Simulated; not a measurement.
## NaH₃SO₅, one structure, two calculations

Cell: a structure deposited in the COD whose atoms were relaxed with PBE, the cell held.

Space group Cc (No. 9); a = 7.7990, b = 7.7900, c = 8.0292 Å, β = 117.36°.

| site | Wyckoff | site symmetry | x | y | z |
| --- | --- | --- | --- | --- | --- |
| Na | 4a | 1 | 0.5161 | 0.9725 | 0.9913 |
| H3 | 4a | 1 | 0.6779 | 0.1962 | 0.2795 |
| H5 | 4a | 1 | 0.4664 | 0.2601 | 0.1983 |
| H7 | 4a | 1 | 0.1344 | 0.9602 | 0.5002 |
| S | 4a | 1 | 0.4994 | 0.6153 | 0.2444 |
| O11 | 4a | 1 | 0.8593 | 0.9762 | 0.1558 |
| O13 | 4a | 1 | 0.5893 | 0.6764 | 0.1285 |
| O15 | 4a | 1 | 0.1785 | 0.0330 | 0.4218 |
| O17 | 4a | 1 | 0.4228 | 0.7560 | 0.3120 |
| O19 | 4a | 1 | 0.5456 | 0.1555 | 0.2412 |

One atom of each set is listed; the run and its k-mesh use a cell of 20 atoms with edges of 5.51, 5.51, 8.03 Å.

First run. Method: Kohn–Sham DFT, PBE, plane waves and PAW, scalar-relativistic, 420 eV cutoff, Γ-centred 4×4×3 k-points, Fermi–Dirac smearing 0.02 eV.

| site | V_zz (10²¹ V/m²) | η |
| --- | --- | --- |
| Na | -1.03 | 0.46 |
| H3 | 3.53 | 0.11 |
| H5 | 3.53 | 0.12 |
| H7 | 2.43 | 0.15 |
| S | 4.95 | 0.14 |
| O11 | 13.07 | 0.15 |
| O13 | 13.33 | 0.08 |
| O15 | 14.50 | 0.94 |
| O17 | 13.11 | 0.03 |
| O19 | -13.65 | 0.81 |

Second run. The same atoms and settings, except that the functional is r2SCAN and the cutoff is 500 eV.

**Question.** Given the first result, estimate the second.

**Answer.** 

```tsv
site	V_zz	η	change of V_zz
Na	-1.06	0.47	-0.03
H3	3.44	0.12	-0.09
H5	3.44	0.13	-0.09
H7	2.33	0.17	-0.10
S	5.31	0.14	+0.36
O11	13.51	0.14	+0.44
O13	13.79	0.07	+0.46
O15	14.92	0.94	+0.42
O17	13.58	0.02	+0.47
O19	-14.08	0.80	-0.43
```

The largest change of V_zz is on O17, from 13.11 to 13.58. In per cent, |V_zz| changes by +2 on Na, -4 to -2 on H, +7 on S, +3 to +4 on O (all sites that start above 0.5).

The lattice is static: at room temperature water may turn and average the couplings of its hydrogen.
For the second run: The largest force is 0.8 eV/Å, so the atoms aren't at the calculated equilibrium and relaxing them would move these values.

Of two timed runs behind this (inputs of 20 atoms), the shorter needed 68 s of wall time and the longer 2.1 min, on one thread of Intel Xeon Platinum 8375C (Ice Lake). Launch command: `dft run input.yaml --threads 1 --pin off --max-ram 2560MiB --backend cpu --events-out ev --progress --plain --runs-dir out`. The hosts were shared, so the times are rough. The program was a development build.
